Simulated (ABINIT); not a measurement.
Here is an ABINIT 10.8.3 (patched build) calculation.

run.abi

```
# Pseudopotentials
pp_dirpath "./"
pseudos "Cu.upf, S.upf"

# Structure
acell 3.4505439135 3.4505439135 3.4505439135 Angstrom
rprim
     0.0000000000     0.7071067812     0.7071067812
     0.7071067812     0.0000000000     0.7071067812
     0.7071067812     0.7071067812     0.0000000000
ntypat 2
znucl 29 16
natom 2
typat 1 2
xred
     0.0000000000     0.0000000000     0.0000000000
     0.5000000000     0.5000000000     0.5000000000

# Plane-wave basis
ecut 46.0

# k points
kptopt 1
ngkpt 7 7 7
nshiftk 1
shiftk 0.0 0.0 0.0

# Exchange and correlation
ixc 7

# Bands and occupations
nband 17
occopt 3
tsmear 0.00183747

# SCF cycle
nstep 100
tolvrs 1.0e-10

# Output
iomode 3
prtwf 0
prtden 0
prteig 0
prtebands 0
enunit 2
```

Potentials or basis: PseudoDojo NC SR LDA v0.4.1 standard.

Command:

```bash
$ abinit run.abi > log 2>&1
```

Question: What does it give for the pressure?

Answer: -9.2 GPa.

Question: Estimate the band gap on the k mesh.

Answer: None (metal or under the smearing width).

Caveat: the run has no spin polarisation. With open d or f shells a metallic result of LDA can be an artefact of self-interaction; +U or a hybrid may open a gap.

Run time: the LDA single point behind this (2 atoms in its input) needed 33 s on one thread of AMD EPYC 7R43 (Zen 3). The host was shared with other jobs, which can slow a run.
